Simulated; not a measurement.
SrMn₂P₂

Method: PBE with spin–orbit coupling; two-component spinors; PAW, 420 eV, Γ-centred 8×8×4 mesh, 0.05 eV Gaussian smearing; PAW files: the program's generated set soft_2.

```
CELL_PARAMETERS angstrom
3.84287 0.00000 0.00000
-1.92143 3.32802 0.00000
0.00000 0.00000 7.12940
ATOMIC_POSITIONS crystal
Mn 0.66667 0.33333 0.38865
Mn 0.33333 0.66667 0.61135
P 0.66667 0.33333 0.70636
P 0.33333 0.66667 0.29364
Sr 0.00000 0.00000 0.00000
```

The chain of runs began from a structure of the Materials Project database, expanded in volume; all values here are this work's own. Such entries can be computed or ordered models and not known phases.

Magnetic state: ferromagnetic, site spin moments Mn 1.97 μB, along [001] (Cartesian), which lowers the symmetry.

The cell has space group P-3m1 (read at 0.01 Å). In it the stress is -0.02, -0.02, -0.05, 0.00, 0.00, 0.00 GPa and the largest force component 0.004 eV/Å. Each change below starts from this cell, without further relaxation. Stress is in GPa, positive in compression, in the order xx, yy, zz, yz, xz, xy; energies are counted from the cell above and are free energies with the smearing's entropy, which match forces and stress in a metal.

Task: What happens when atom 4 (P) is moved by 0.02 Å along x?

Result: The energy changes by 2.0 meV per cell, and the force on it along the shift is -0.196 eV/Å (−F/u = 9.81 eV/Å²). Stress: 0.00, -0.01, -0.04, -0.01, 0.08, -0.17.
```
atom  Fx (eV/Å)      Fy      Fz
 Mn1      0.162  -0.004   0.007
 Mn2      0.010   0.000  -0.005
  P3     -0.007   0.000  -0.001
  P4     -0.196   0.003   0.000
 Sr5      0.031   0.000  -0.001
```
In a harmonic crystal the energy would rise by −½F·u = ½ × 9.81 × 0.02² eV = 2.0 meV, which matches.

Task: What stress follows from an engineering strain of -1 % in zz, atoms carried along?

Result: 0.39, 0.39, 2.42, 0.00, 0.00, 0.00 GPa; the energy changes by 6.7 meV per cell. Spin moments: Mn 1.94 μB.
| atom | Fx (eV/Å) | Fy | Fz |
| --- | --- | --- | --- |
| Mn1 | 0.000 | 0.000 | -0.160 |
| Mn2 | 0.000 | 0.000 | 0.160 |
| P3 | 0.000 | 0.000 | 0.117 |
| P4 | 0.000 | 0.000 | -0.117 |
| Sr5 | 0.000 | 0.000 | 0.000 |
The change of the stress over the strain gives a clamped-atom stiffness of about 246 GPa for this component, a secant value that lies under the elastic constant in tension and over it in compression, by several per cent for each per cent of strain.
In a harmonic crystal the energy would rise by V(½Cε² − σ₀ε), with σ₀ the stress of the unstrained cell, = 6.7 meV, which matches.

Site moments are of spin, integrated over Gaussian weights of 0.5 Å, which gives about a tenth less on f atoms than spheres do. Only parallel moments were tried, so the real magnetic order may be another.

Cost: 3 timed runs behind this (inputs of 5 atoms) needed 33 s to 2.9 min of wall time each, on 4 threads of Arm Neoverse V2. Launch command: `dft run input.yaml --threads 4 --pin off --max-ram 7168MiB --backend cpu --events-out ev --progress --plain --runs-dir out`. The hosts were shared with other jobs. The program was a development build.
